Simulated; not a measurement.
# TiNb (Cmmm): a series of runs

Runs on TiNb. Level: PBEsol. Tasks: relaxation of cell and atoms.

All numbers are computed with an electronic-structure code; they aren't measurements. Logs are shortened: lines on timing, memory, paths and dates and some standing lists are left out, and cuts for length are marked.

### 1 Starting point

Symmetry: Cmmm, No. 65, orthorhombic system. The conventional cell has a = 3.282 Å, b = 4.636 Å, c = 4.646 Å, α = 90.00°, β = 90.00°, γ = 90.00°. Nb (site symmetry mmm) has 4 Nb at 2.84 Å and 4 Ti at 2.84 Å as nearest neighbours. Around Ti (site symmetry mmm) lie 4 Ti at 2.84 Å and 4 Nb at 2.84 Å.

The cell comes from a database or a generator and needn't be the stable form of this composition.

### 2 Relaxation of cell and atoms, PBEsol, target pressure 10 GPa, at which the enthalpy is minimised

Input file input.yaml:

```yaml
crystal:
  lattice:
    - [1.64100443, -2.31804545, 0.0]
    - [1.64100443, 2.31804545, 0.0]
    - [0.0, 0.0, 4.64594597]
  atoms:
    - { symbol: Nb, position: [0.0, 0.0, 0.0] }
    - { symbol: Ti, position: [0.5, 0.5, 0.5] }
hamiltonian:
  xc: pbesol
  pseudopotentials: { kind: paw }
kpoints:
  mp_grid: { grid: [10, 10, 6] }
scf:
  occupations: { method: fermi_dirac, width: 0.05 }
output:
  forces: true
  stress: true
  eigenvalues: true
relax:
  f_tol: 0.01
  max_steps: 40
  cell: { stress_tol: 0.05, p_target: 10.0 }
```

Potentials or basis: built-in PAW.

On the command line:

```
> dft run input.yaml --threads 2 --pin off --max-ram 5632MiB --backend cpu --events-out ev --progress --plain --runs-dir out
```

Standard output:

```text
Warning: RAYON_NUM_THREADS=2 ignored (pool sized by the plan → 2); use --threads N
Engine: dft, x86_64-unknown-linux-gnu
Pseudopotentials: kind: paw
Pseudopotential: Nb, paw, valence charge 13, recommended cutoff 420 eV (normal), Nb.paw
Pseudopotential: Ti, paw, valence charge 12, recommended cutoff 420 eV (normal), Ti.paw
Functional definition: PBEsol
  exchange = pbesol_x
  correlation = pbesol_c
Crystal: 2 atoms, lattice volume = 35.346 Å³
Basis set: ecut = 420 eV, 709 PW (Γ), exchange–correlation on 40×40×64 points (8 copies of the dense FFT grid, shifted against one another)
Bands: 17, of which v1, the nominal top of the filled ones, is band 13 counted from 1 (12 counted from 0)
Symmetry: 8 space group operations
Space group: Cmmm (ITA 65), of the structure as read, at distance tolerance 3.3e-5 Å
k-points: 124 of 600
Non-local potential: Nb, projectors of the file, l = 0: 3, l = 1: 2, l = 2: 2, l = 3: 1
Non-local potential: Ti, projectors of the file, l = 0: 3, l = 1: 2, l = 2: 3, l = 3: 1
PAW form: soft (Blöchl's): semilocal exchange-correlation on the pseudo side does not see the compensation charge
PAW frozen core: Nb, regenerated for the run's functional, and the local potential with it (the file was generated under x = pbe(κ = 0.804, μ = 0.2195149727645171), c = pbe(β = 0.06672455060314922))
PAW frozen core: Ti, regenerated for the run's functional, and the local potential with it (the file was generated under x = pbe(κ = 0.804, μ = 0.2195149727645171), c = pbe(β = 0.06672455060314922))
PAW one-centre angular grid: Nb, 590 points (default); XC on 64 Gauss nodes
PAW one-centre angular grid: Ti, 590 points (default); XC on 64 Gauss nodes
Initial density: superposition of atomic densities (neutral atoms: chi_scale 0, normalization atom), corrected by the library's trained network
Initial wavefunctions: pseudopotential atomic-orbital guess
Functional: x = pbesol(κ = 0.804, μ = 0.12345679012345678), c = pbesol(β = 0.046)
SCF iter   1: F=—  HF=-6969.274219 eV  |F-HF|=—  |Δ(HF+E_count)|=         —  Δρ=8.56e-3  dr2=2.93e-2  ethr=1.77e-3  ⟨swp⟩=5.1  Hψ=8791  notcnv=0
preconditioner: auto → none  [metal: Δε(μ)=0.016 eV  Ē_g=3.670 eV  σ=0.050 eV  W_gap=0.08  n_scr=6 (ndim 8)  ℏωp=18.7 eV  f_vac=0.000  D(μ)=3.53/eV (n_scr^D=42)  sad-step TF]
SCF iter   2: F=—  HF=-6969.270185 eV  |F-HF|=—  |Δ(HF+E_count)|=   4.03e-3  Δρ=4.76e-3  dr2=1.04e-2  ethr=1.17e-4  ⟨swp⟩=2.0  Hψ=3561  notcnv=0  defer=1
SCF iter   3: F=—  HF=-6969.268623 eV  |F-HF|=—  |Δ(HF+E_count)|=   1.56e-3  Δρ=5.65e-4  dr2=2.45e-4  ethr=4.18e-5  ⟨swp⟩=2.0  Hψ=2933  notcnv=0  defer=1
SCF iter   4: F=—  HF=-6969.268597 eV  |F-HF|=—  |Δ(HF+E_count)|=   2.60e-5  Δρ=2.40e-4  dr2=7.09e-5  ethr=9.80e-7  ⟨swp⟩=2.9  Hψ=3727  notcnv=0  defer=1
SCF iter   5: F=—  HF=-6969.268579 eV  |F-HF|=—  |Δ(HF+E_count)|=   1.81e-5  Δρ=8.26e-5  dr2=6.18e-6  ethr=2.84e-7  ⟨swp⟩=1.0  Hψ=2107  notcnv=0  defer=1
SCF iter   6: F=—  HF=-6969.268578 eV  |F-HF|=—  |Δ(HF+E_count)|=   7.80e-7  Δρ=2.72e-5  dr2=7.46e-7  ethr=2.47e-8  ⟨swp⟩=1.0  Hψ=2108  notcnv=0  defer=1
SCF iter   7: F=-6969.268578 eV  HF=-6969.268578 eV  |F-HF|=1.43e-8  |Δ(HF+E_count)|=   1.09e-7  Δρ=4.65e-6  dr2=1.64e-8  ethr=4.00e-10  ⟨swp⟩=5.0  Hψ=8270  notcnv=0
SCF 1 converged in 7 iterations: F = -6969.268578 eV  dr2 = 1.64e-8
relax step   1: F+E_penalty+E_count = -6969.26857768 eV  Δ(F+E_penalty+E_count) = +0.000e0 eV  max|allowed force component| = 3.155e-30 eV/Å  Δτ_max = 0.0000 Å  P = -5.836 GPa  Ω = 35.346 Å³  (7 SCF iters, dr2 threshold 1.00e-7 eV, accepted)
Crystal: 2 atoms, lattice volume = 30.570 Å³
Basis set: ecut = 420 eV, 609 PW (Γ), exchange–correlation on 40×40×64 points (8 copies of the dense FFT grid, shifted against one another)
Initial density: handed on by an earlier stage of this run
Initial wavefunctions: those handed on with the density
iter 1 solved again at ethr=8.08e-4 eV; its pass at ethr=3.10e-3 eV (dr2=2.02e-1 eV) is discarded
SCF iter   1: F=—  HF=-6969.145667 eV  |F-HF|=—  |Δ(HF+E_count)|=         —  Δρ=1.44e-2  dr2=2.01e-1  ethr=8.08e-4  ⟨swp⟩=1.0  Hψ=13676  notcnv=0
preconditioner: auto → none  [metal: Δε(μ)=0.025 eV  Ē_g=4.156 eV  σ=0.050 eV  W_gap=0.12  n_scr=6 (ndim 8)  ℏωp=20.1 eV  f_vac=0.000  D(μ)=2.72/eV (n_scr^D=30)]
SCF iter   2: F=—  HF=-6969.131335 eV  |F-HF|=—  |Δ(HF+E_count)|=   1.43e-2  Δρ=5.75e-3  dr2=1.36e-2  ethr=8.06e-4  ⟨swp⟩=1.3  Hψ=2162  notcnv=0
[... 46 lines left out ...]
relax step   5: F+E_penalty+E_count = -6969.23771439 eV  Δ(F+E_penalty+E_count) = +5.260e-4 eV  max|allowed force component| = 5.935e-30 eV/Å  Δτ_max = 0.0000 Å  P = +10.005 GPa  Ω = 31.816 Å³  energy of the carried Pulay correction = +3.466e-4 eV  (6 SCF iters, dr2 threshold 2.68e-8 eV, accepted)
iter 1 solved again at ethr=4.41e-9 eV; its pass at ethr=3.10e-3 eV (dr2=1.10e-6 eV) is discarded
SCF iter   1: F=—  HF=-6969.237764 eV  |F-HF|=—  |Δ(HF+E_count)|=         —  Δρ=9.35e-5  dr2=2.06e-6  ethr=4.41e-9  ⟨swp⟩=3.2  Hψ=14013  notcnv=0
preconditioner: auto → none  [metal: Δε(μ)=0.035 eV  Ē_g=4.028 eV  σ=0.050 eV  W_gap=0.17  n_scr=6 (ndim 8)  ℏωp=19.7 eV  f_vac=0.000  D(μ)=2.77/eV (n_scr^D=34)]
SCF iter   2: F=—  HF=-6969.237754 eV  |F-HF|=—  |Δ(HF+E_count)|=   1.06e-5  Δρ=3.49e-5  dr2=2.88e-7  ethr=4.41e-9  ⟨swp⟩=2.8  Hψ=3553  notcnv=0
iter 3 did not close the SCF: its close was put off for the readings that it lacked (scf_convergence_deferred on its scf_iter line)
SCF iter   3: F=-6969.237754 eV  HF=-6969.237754 eV  |F-HF|=2.25e-9  |Δ(HF+E_count)|=   3.74e-8  Δρ=7.50e-6  dr2=7.98e-9  ethr=1.15e-9  ⟨swp⟩=1.2  Hψ=2140  notcnv=0
iter 4 did not close the SCF: its close was put off for the readings that it lacked (scf_convergence_deferred on its scf_iter line)
SCF iter   4: F=-6969.237754 eV  HF=-6969.237754 eV  |F-HF|=2.30e-9  |Δ(HF+E_count)|=  6.68e-10  Δρ=2.06e-6  dr2=2.77e-9  ethr=3.19e-11  ⟨swp⟩=2.1  Hψ=2816  notcnv=0
iter 5 did not close the SCF: its close was put off for the readings that it lacked (scf_convergence_deferred on its scf_iter line)
SCF iter   5: F=-6969.237754 eV  HF=-6969.237754 eV  |F-HF|=0.00e0  |Δ(HF+E_count)|=  2.87e-10  Δρ=3.44e-7  dr2=1.37e-11  ethr=1.11e-11  ⟨swp⟩=1.3  Hψ=2187  notcnv=0
SCF iter   6: F=-6969.237754 eV  HF=-6969.237754 eV  |F-HF|=1.82e-12  |Δ(HF+E_count)|=    0.00e0  Δρ=4.52e-8  dr2=1.04e-12  ethr=1.00e-12  ⟨swp⟩=1.1  Hψ=4729  notcnv=0
SCF 6 converged in 6 iterations: F = -6969.237754 eV  dr2 = 1.04e-12
relax step   6: F+E_penalty+E_count = -6969.23775383 eV  Δ(F+E_penalty+E_count) = -3.944e-5 eV  max|allowed force component| = 1.262e-29 eV/Å  Δτ_max = 0.0000 Å  P = +10.000 GPa  Ω = 31.816 Å³  energy of the carried Pulay correction = +3.465e-4 eV  (6 SCF iters, dr2 threshold 8.67e-9 eV, accepted)
Initial wavefunctions: pseudopotential atomic-orbital guess (no wavefunctions were taken with the density)
iter 1 solved again at ethr=4.58e-8 eV; its pass at ethr=3.10e-3 eV (dr2=1.15e-5 eV) is discarded
SCF iter   1: F=—  HF=-6969.237352 eV  |F-HF|=—  |Δ(HF+E_count)|=         —  Δρ=1.21e-4  dr2=5.56e-7  ethr=4.58e-8  ⟨swp⟩=3.0  Hψ=14544  notcnv=0
SCF iter   2: F=—  HF=-6969.237343 eV  |F-HF|=—  |Δ(HF+E_count)|=   8.43e-6  Δρ=5.85e-5  dr2=1.27e-7  ethr=2.22e-9  ⟨swp⟩=2.0  Hψ=3608  notcnv=0
SCF iter   3: F=—  HF=-6969.237343 eV  |F-HF|=—  |Δ(HF+E_count)|=   1.06e-7  Δρ=6.61e-6  dr2=8.31e-9  ethr=5.08e-10  ⟨swp⟩=2.7  Hψ=3439  notcnv=0
SCF iter   4: F=—  HF=-6969.237343 eV  |F-HF|=—  |Δ(HF+E_count)|=  2.69e-10  Δρ=1.99e-6  dr2=8.60e-10  ethr=3.32e-11  ⟨swp⟩=2.6  Hψ=3535  notcnv=0
SCF iter   5: F=—  HF=-6969.237343 eV  |F-HF|=—  |Δ(HF+E_count)|=  1.15e-10  Δρ=5.19e-7  dr2=2.86e-11  ethr=3.44e-12  ⟨swp⟩=1.1  Hψ=2134  notcnv=0
SCF iter   6: F=-6969.237343 eV  HF=-6969.237343 eV  |F-HF|=1.82e-12  |Δ(HF+E_count)|=  3.64e-12  Δρ=4.21e-8  dr2=2.40e-13  ethr=1.00e-12  ⟨swp⟩=5.0  Hψ=7689  notcnv=0
SCF 7 converged in 6 iterations: F = -6969.237343 eV  dr2 = 2.40e-13
relax step   7: F+E_penalty+E_count = -6969.23734341 eV  Δ(F+E_penalty+E_count) = +4.104e-4 eV  max|allowed force component| = 1.223e-29 eV/Å  Δτ_max = 0.0000 Å  P = +10.009 GPa  Ω = 31.816 Å³  stress off target by 1.26e-2 GPa  SCF on the basis re-selected at this cell (its energy is not comparable with the rows above)  (6 SCF iters)
basis re-selected at this cell: Δ(F+E_penalty+E_count) = +4.104e-4 eV, ΔP = +0.009 GPa vs the last step (what re-selecting the basis moved, of the pressure what is left beyond the Pulay correction that the steps carried, after the strain that the cell walked since its last selection, with what the two solves' SCF thresholds leave and, on support functions, any second-order correction that the steps lacked; it is no measure of the basis error at this ecutwfc). This SCF's stress stands 1.26e-2 GPa from its target on what of the cell is left free (relax.cell.stress_tol is 5.00e-2 GPa) and its largest allowed force component is 1.22e-29 eV/Å (relax.f_tol is 1.00e-2 eV/Å): within both
SCF converged after 6 iterations
Free energy (F): -6969.237343 eV
Harris-Foulkes:  -6969.237343 eV  (|F-HF|=1.82e-12)
Internal energy: -6969.213996 eV  (E = F + TS)
E sigma→0 (E₀):  -6969.225670 eV
Entropy (-TS):   -0.023347 eV (-11.674 meV/atom)
Fermi energy:    17.397785 eV
--- Per-component energies (eV) ---
  E_band       = -174.830651
  E_kinetic    = 674.532066
  E_local      = -1388.404983  (includes V_loc(G=0)·N_el)
  E_nonlocal   = 132.441831
  E_hartree    = 512.353385
  E_xc         = -273.478996
  E_vxc        = -337.088674  (∫ρ·V_xc dr)
  E_paw        = -4041.290014  (= ΣΔE_a)
  E_vpaw       = -281.017788  (= ΣTr[D̂ρ^β])
  E_aug_tail   = 0.000122  (compensation charges beyond the density's cutoff)
  E_ewald      = -2585.695500
  E_core_change = 0.328093  (= ΣΔE_core)
  E_smearing   = -0.023347  (= −TS)
  E_closure    = 0.000000  (closes the sum)
  Σ components = -6969.237343   (vs F -6969.237343, Δ=0.00e0)
--- Forces (eV/Å), atoms counted from 1 ---
  atom   1  Nb    -0.00000000    -0.00000000     0.00000000
  atom   2  Ti    -0.00000000     0.00000000     0.00000000
  max |Σ_I F_I| component: 2.60e-29 eV/Å
--- Stress (GPa, compression-positive) ---
       10.008658       0.000000      -0.000000
        0.000000      10.012566       0.000000
       -0.000000       0.000000      10.005768
  P = ⅓ Tr σ = 10.0090 GPa (100.090 kbar)
--- Band table (eV; the first three rows and the last of 124) ---
  k-point 0: bands = ["-38.6117", "-36.5773", "-15.1742", "-14.7066", "-14.5714", "-12.5778", "-12.0590", "-11.7964", "11.2620", "13.8352", "16.0546", "18.0421", "18.1813", "18.2304", "19.4867", "20.3433", "20.5309"]
  k-point 1: bands = ["-38.6097", "-36.5801", "-15.1342", "-14.7036", "-14.5714", "-12.6302", "-12.0640", "-11.7963", "11.5494", "13.8895", "16.1408", "17.9918", "18.0942", "18.4291", "18.8482", "20.2438", "20.5129"]
  k-point 2: bands = ["-38.6058", "-36.5859", "-15.0490", "-14.6973", "-14.5713", "-12.7400", "-12.0739", "-11.7962", "12.3196", "13.8813", "16.3566", "17.5176", "17.7808", "18.0664", "19.1393", "20.0009", "20.4779"]
  k-point 123: bands = ["-38.4401", "-36.2484", "-15.3431", "-14.9959", "-14.8560", "-13.4636", "-12.7297", "-12.4612", "14.0239", "14.9898", "15.6631", "16.4460", "18.3748", "18.7459", "19.2507", "19.5413", "21.9442"]
--- Relaxed structure (6 steps of the walk, 6 accepted, 1 SCFs on fresh bases) ---
  F+E_penalty+E_count = -6969.23734341 eV   max|allowed force component| = 1.223e-29 eV/Å   (the final SCF, on the basis selected at the relaxed cell)
  cell:  # Å, volume = 31.8161 Å³
    - [1.5697827409097778, -2.2514062883858266, 0.0]
    - [1.5697827409097778, 2.2514062883858266, 0.0]
    - [0.0, 0.0, 4.501155635652295]
  atoms:
    - { symbol: Nb, position: [-1.833794889941312e-36, -1.833794889941312e-36, 0.0] }
    - { symbol: Ti, position: [0.49999999999999994, 0.49999999999999994, 0.5] }
```

Run time: 38 s. Hardware: 2 threads of AMD EPYC (Zen 3), shared host; peak memory 0.42 GiB.

Results:

* Free energy: -6969.2373 eV
* Relaxed volume: 15.91 Å³/atom
* Relaxed cell: a = 2.745 Å, b = 2.745 Å, c = 4.501 Å, α = 90.00°, β = 90.00°, γ = 110.23°
* Space group after relaxing (to 0.05 Å): Cmmm (No. 65)
* Energy change on relaxing (the enthalpy is what falls): +15.6 meV/atom
* Ionic steps: 7
* Pressure after relaxing: 10.0 GPa
* Band gap on the k mesh: none (metal or under the smearing width)

The path:
```
step  energy change (eV)  largest force (eV/Å)  volume (Å³)
   1              0.0000                0.0000        35.35
   2              0.1382                0.0000        30.57
   3              0.0212                0.0000        31.98
   4              0.0303                0.0000        31.82
   5              0.0309                0.0000        31.82
   6              0.0308                0.0000        31.82
   7              0.0312                0.0000        31.82
```

Final structure:
```yaml
crystal:
  lattice:
    - [1.56978, -2.25141, 0.00000]
    - [1.56978, 2.25141, 0.00000]
    - [0.00000, 0.00000, 4.50116]
  atoms:
    - { symbol: Nb, position: [0.00000, 0.00000, 0.00000] }
    - { symbol: Ti, position: [0.50000, 0.50000, 0.50000] }
```

Caveat: the plane-wave basis is chosen anew once the cell has moved, so the energies of steps on either side of that aren't comparable; the PAW data sets come from PBE, with cores solved anew for the run's functional, which leaves a small shift of forces and pressure.

### 3 Relaxation of cell and atoms, PBEsol, target pressure 20 GPa, at which the enthalpy is minimised

input.yaml: that of step 2 with these lines changed.

```diff
@@ -19,2 +19,6 @@
   eigenvalues: true
+  write_density: true
+  write_potential: true
+  elf: true
+  volumetric_format: npy
 relax:
@@ -22,2 +26,2 @@
   max_steps: 40
-  cell: { stress_tol: 0.05, p_target: 10.0 }
+  cell: { stress_tol: 0.05, p_target: 20.0 }
```

Potentials or basis: built-in PAW.

On the command line:

```
> dft run input.yaml --threads 2 --pin off --max-ram 5632MiB --backend cpu --events-out ev --progress --plain --runs-dir out
```

Wall time 33 s (2 threads of AMD EPYC (Zen 3), shared host); peak memory 0.42 GiB.

The run converged. Its results:

- Free energy: -6969.0910 eV
- Relaxed volume: 15.12 Å³/atom
- Relaxed cell: a = 2.701 Å, b = 2.701 Å, c = 4.417 Å, α = 90.00°, β = 90.00°, γ = 110.22°
- Space group after relaxing (to 0.05 Å): Cmmm (No. 65)
- Energy change on relaxing (the enthalpy is what falls): +88.8 meV/atom
- Ionic steps: 7
- Pressure after relaxing: 20.0 GPa
- Band gap on the k mesh: none (metal or under the smearing width)

Step by step:
```csv
step,energy change (eV),largest force (eV/Å),volume (Å³)
1,0.0000,0.0000,35.35
2,0.1426,0.0000,30.53
3,0.1848,0.0000,30.17
4,0.1769,0.0000,30.24
5,0.1760,0.0000,30.24
6,0.1769,0.0000,30.23
7,0.1776,0.0000,30.23
```

Final structure:
```
Nb Ti
1.0
     1.54495   -2.21542    0.00000
     1.54495    2.21542    0.00000
     0.00000    0.00000    4.41674
Nb Ti
1 1
Cartesian
  0.0000 0.0000 0.0000
  1.5450 0.0000 2.2084
```

Levels at points of the mesh, in eV from the Fermi level:
```
              k point  band 9  band 10  band 11  band 12  band 13  band 14  band 15  band 16
   (0.00, 0.00, 0.00)   -6.20    -3.77    -1.50     0.64     0.76     0.85     2.39     3.10
  (0.00, 0.00, -0.50)   -4.33    -3.85    -1.02    -0.34     0.15     0.51     2.68     2.72
  (0.00, -0.50, 0.00)   -3.02    -2.04    -1.70    -0.79    -0.54     0.41     2.83     3.51
 (0.00, -0.50, -0.50)   -3.99    -3.66    -1.71    -1.02     1.94     2.98     3.29     3.51
 (-0.50, -0.50, 0.00)   -4.35    -3.82    -3.13    -1.28     2.21     3.36     4.01     4.78
(-0.50, -0.50, -0.50)   -3.62    -2.58    -1.87    -1.02     0.98     1.39     1.93     2.26
```

Caveat: the plane-wave basis is chosen anew once the cell has moved, so the energies of steps on either side of that aren't comparable; the PAW data sets come from PBE, with cores solved anew for the run's functional, which leaves a small shift of forces and pressure.

### 4 Relaxation of cell and atoms, PBEsol, target pressure 30 GPa, at which the enthalpy is minimised

input.yaml: that of step 3 with these lines changed.

```diff
@@ -19,6 +19,2 @@
   eigenvalues: true
-  write_density: true
-  write_potential: true
-  elf: true
-  volumetric_format: npy
 relax:
@@ -26,2 +22,2 @@
   max_steps: 40
-  cell: { stress_tol: 0.05, p_target: 20.0 }
+  cell: { stress_tol: 0.05, p_target: 30.0 }
```

On the command line:

```
> dft run input.yaml --threads 2 --pin off --max-ram 5632MiB --backend cpu --events-out ev --progress --plain --runs-dir out
```

Run time: 33 s. Hardware: 2 threads of AMD EPYC (Zen 3), shared host; peak memory 0.41 GiB.

The run converged. Its results:

- Free energy: -6968.8900 eV
- Relaxed volume: 14.47 Å³/atom
- Relaxed cell: a = 2.668 Å, b = 2.668 Å, c = 4.334 Å, α = 90.00°, β = 90.00°, γ = 110.30°
- Space group after relaxing (to 0.05 Å): Cmmm (No. 65)
- Energy change on relaxing (the enthalpy is what falls): +189.3 meV/atom
- Ionic steps: 8
- Pressure after relaxing: 30.0 GPa
- Band gap on the k mesh: none (metal or under the smearing width)

The path:
```
step  energy change (eV)  largest force (eV/Å)  volume (Å³)
   1              0.0000                0.0000        35.35
   2              0.1469                0.0000        30.49
   3              0.4515                0.0000        28.57
   4              0.3723                0.0000        28.97
   5              0.3757                0.0000        28.95
   6              0.3786                0.0000        28.93
   7              0.3777                0.0000        28.94
   8              0.3786                0.0000        28.94
```

Final structure:
```
CELL_PARAMETERS angstrom
1.52479 -2.18969 0.00000
1.52479 2.18969 0.00000
0.00000 0.00000 4.33380
ATOMIC_POSITIONS crystal
Nb 0.00000 0.00000 0.00000
Ti 0.50000 0.50000 0.50000
```

Levels at points of the mesh, in eV from the Fermi level:
| k point | band 8 | band 9 | band 10 | band 11 | band 12 | band 13 | band 14 | band 15 | band 16 | band 17 |
| --- | --- | --- | --- | --- | --- | --- | --- | --- | --- | --- |
| (0.00, 0.00, 0.00) | -28.90 | -6.24 | -3.96 | -1.64 | 0.64 | 0.69 | 0.89 | 2.73 | 3.24 | 3.40 |
| (0.00, 0.00, -0.50) | -28.90 | -4.33 | -3.81 | -1.11 | -0.30 | 0.12 | 0.55 | 2.76 | 2.81 | 3.12 |
| (0.00, -0.50, 0.00) | -29.17 | -3.16 | -2.13 | -1.75 | -0.79 | -0.55 | 0.48 | 2.92 | 3.61 | 3.94 |
| (0.00, -0.50, -0.50) | -29.13 | -4.19 | -3.84 | -1.83 | -1.13 | 2.15 | 3.28 | 3.44 | 3.66 | 4.25 |
| (-0.50, -0.50, 0.00) | -29.55 | -4.61 | -4.09 | -3.32 | -1.44 | 2.40 | 3.56 | 4.25 | 4.99 | 5.86 |
| (-0.50, -0.50, -0.50) | -29.73 | -3.82 | -2.73 | -1.97 | -1.08 | 0.99 | 1.42 | 2.00 | 2.37 | 5.03 |

Caveat: the volume moved by over 15 %; the plane-wave basis is chosen anew once the cell has moved, so the energies of steps on either side of that aren't comparable; the PAW data sets come from PBE, with cores solved anew for the run's functional, which leaves a small shift of forces and pressure.

### 5 Summary

```csv
cell,target pressure (GPa),gap on the mesh (eV),pressure (GPa)
relaxed to 10 GPa,10,none,10.0
relaxed to 20 GPa,20,none,20.0
relaxed to 30 GPa,30,none,30.0
```

Alike in all rows: task relaxation of cell and atoms; level PBEsol; potentials or basis built-in PAW; no spin polarisation; k mesh 10 × 10 × 6; cutoff (eV) 420; smearing fermi-dirac 0.05 eV.

Caveats: the plane-wave basis is chosen anew once the cell has moved, so the energies of steps on either side of that aren't comparable; the PAW data sets come from PBE, with cores solved anew for the run's functional, which leaves a small shift of forces and pressure; the volume moved by over 15 % (some runs).

Absolute energies hang on the potentials; compare differences alone.
